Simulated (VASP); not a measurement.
The system is LiHg.

```xyz
2
Lattice="3.2870 0.0000 0.0000 0.0000 3.2870 0.0000 0.0000 0.0000 3.2870" Properties=species:S:1:pos:R:3 pbc="T T T"
Hg    1.6435    1.6435    1.6435
Li    0.0000    0.0000    0.0000
```

- Program: VASP 6.6.1
- Task: relaxation of cell and atoms
- Functional: RPBE
- Potentials or basis: VASP PAW PBE potentials, release 64 (Hg, Li_sv)
- Cutoff: 600 eV
- k mesh: 8 × 8 × 8
- Occupations: fermi-dirac, width 0.05 eV
- Spin: no spin polarisation

At the start: pressure 4.0 GPa; volume 17.76 Å³/atom.

Task: How do energy, volume and symmetry change on relaxing?

Result: Over 4 steps the energy falls by 25.5 meV/atom and the volume is 20.01 Å³/atom (+12.7 %); space group Pm-3m (No. 221, to 0.05 Å).

The path:
```
step  energy change (eV)  largest force (eV/Å)  pressure (GPa)  volume (Å³)
   1              0.0000                0.0000            4.03        35.51
   2             -0.0409                0.0000            1.64        37.86
   3             -0.0508                0.0000           -0.12        40.18
   4             -0.0509                0.0000           -0.02        40.01
```

Final structure:
```xyz
2
Lattice="3.4202 0.0000 0.0000 0.0000 3.4202 0.0000 0.0000 0.0000 3.4202" Properties=species:S:1:pos:R:3 pbc="T T T"
Hg    1.7101    1.7101    1.7101
Li    0.0000    0.0000    0.0000
```

Caveat: the cutoff is under 1.25 times the usual one of these potentials, so pressure, stress and relaxed cells hold a basis-set (Pulay) error; the PAW data sets were made with another functional, which shifts forces and pressure a little.

Run time: the RPBE cell relaxation behind this (2 atoms in its input) took 88 s of wall time on one MPI rank of Intel Xeon Platinum 8375C (Ice Lake). Command: `mpirun -np 1 vasp_std > vasp.out`. The host was shared with other jobs, which can slow a run.
